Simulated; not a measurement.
## MgSe: what the electron mass says about interband coupling

The calculation used DFT PBE, scalar-relativistic, plane waves, PAW.

Cutoff 420 eV; k points 8×8×8 on the computed 2-atom cell (Γ-centred); Gaussian smearing, width 0.02 eV; no spin polarisation.

Relaxed cell: F-43m, a = 5.995 Å, b = 5.995 Å, c = 5.995 Å, α = 90.00°, β = 90.00°, γ = 90.00°, 2 atoms in the primitive cell. This zinc-blende form isn't the usual stable structure of the compound.

The direct gap at Γ is 2.544 eV, and at Γ the conduction band has a mass of 0.1906 mₑ and the lightest hole 0.2343 mₑ, both along x.

**Question.** Use two-band k·p theory to get the Kane energy. As an exercise, what mass follows if the true gap is 1.5 times the computed one (semilocal functionals can miss by more, threefold or worse in zinc and cadmium oxides)?

**Answer.** Coupling to the valence top alone gives mₑ/m* = 1 + E_P/E_g, so E_P = E_g (mₑ/m* − 1) = 2.544 × (5.25 − 1) = 10.8 eV. The light hole is the mirror band, mₑ/mₗₕ = E_P/E_g − 1, and gives 13.4 eV; the spread shows what other bands add. Fits to experiment give about 15 to 31 eV for common tetrahedral semiconductors; the figure from the electron is a net one, lowered by higher conduction bands, and semilocal functionals tend to give less. With E_P fixed and E_g = 3.82 eV the mass becomes 0.261 mₑ: in this model the mass grows with the gap, in proportion where E_P ≫ E_g, which is why functionals that close gaps give light electrons. A correction that opens the gap also strengthens the coupling, so the true mass usually rises less. Remote bands and spin-orbit splitting are left out of the model.

Cost: 3 runs of about 0.43 core-minutes in all, on Intel Xeon Platinum 8488C (Sapphire Rapids) (shared hosts).